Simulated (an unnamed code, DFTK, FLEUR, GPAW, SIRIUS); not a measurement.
## PBEsol bulk modulus of 12 crystals in 5 set-ups

The same calculation (PBEsol, Γ-centred k mesh with a spacing near 0.25 Å⁻¹, Fermi-Dirac smearing of 0.05 eV, no spin-orbit coupling) was run on each cell with:

- A: DFTK, dojo.nc.sr.pbesol.v0_4_1.standard.upf (PBEsol), cutoffs 653 to 1197 eV
- B: unnamed-code LAPW, all-electron LAPW, scalar-relativistic
- C: SIRIUS, all-electron FP-LAPW
- D: FLEUR, all-electron
- E: GPAW, PAW data sets generated for this functional, cutoffs 600 to 800 eV

Moduli come from Birch-Murnaghan fits over scaled cells with fixed shape and fractions. Among the elements in a form other than the usual one at room conditions: Sn. Not every cell is the stable form of its formula. Spin polarisation and spin-orbit coupling are off unless named.

| crystal | A (GPa) | B (GPa) | C (GPa) | D (GPa) | E (GPa) |
| --- | --- | --- | --- | --- | --- |
| KI (Fm-3m) | 12.20 | 12.16 | 12.53 | 12.21 | 12.16 |
| NaI (Fm-3m) | 17.32 | 17.01 | 17.53 | 17.00 | 17.08 |
| Na2S (Fm-3m) | 29.14 | 29.46 | 29.25 | 29.46 | 29.79 |
| Sn (Fd-3m) | 41.21 | 41.26 | 40.06 | 41.65 | 41.86 |
| Si (Fd-3m) | 93.40 | 93.63 | 93.58 | 93.65 | 93.78 |
| ScF3 (Pm-3m) | 96.64 | 96.33 | 96.24 | 96.07 | 96.64 |
| YN (Fm-3m) | 170.97 | 170.94 | 170.64 | 171.20 | 171.05 |
| Ta (Im-3m) | 211.59 | 211.32 | 211.17 | 212.64 | 211.79 |
| SiC (F-43m) | 220.54 | 221.13 | 220.96 | 221.10 | 221.09 |
| RuSi (Pm-3m) | 278.30 | 278.55 | 279.59 | 278.58 | 276.39 |
| TaN (Fm-3m) | 355.38 | 354.16 | 356.01 | 354.73 | 356.49 |
| WC (Fm-3m) | 389.36 | 388.80 | 387.95 | 388.74 | 390.83 |

Against the mean of the all-electron results, the mean absolute deviation is A 0.38, B 0.32, C 0.66, D 0.39, E 0.66 %. The largest single deviation is -2.27 %, for Sn in C. The figures use the values as printed. The all-electron reference has errors of its own basis, so a deviation may be partly its. Meshes of this size aren't converged for metals, which the comparison doesn't need. The functional is the same throughout, so these differences measure potentials, basis sets and numerical settings.

Wall times, where recorded: PBEsol equation of state in the unnamed code (12 runs), 11 s to 1.9 min each on 1 to 2 threads. They ran on various AMD EPYC, Arm Neoverse and Intel Xeon processors. The hosts were shared, and the unnamed code was a development build.
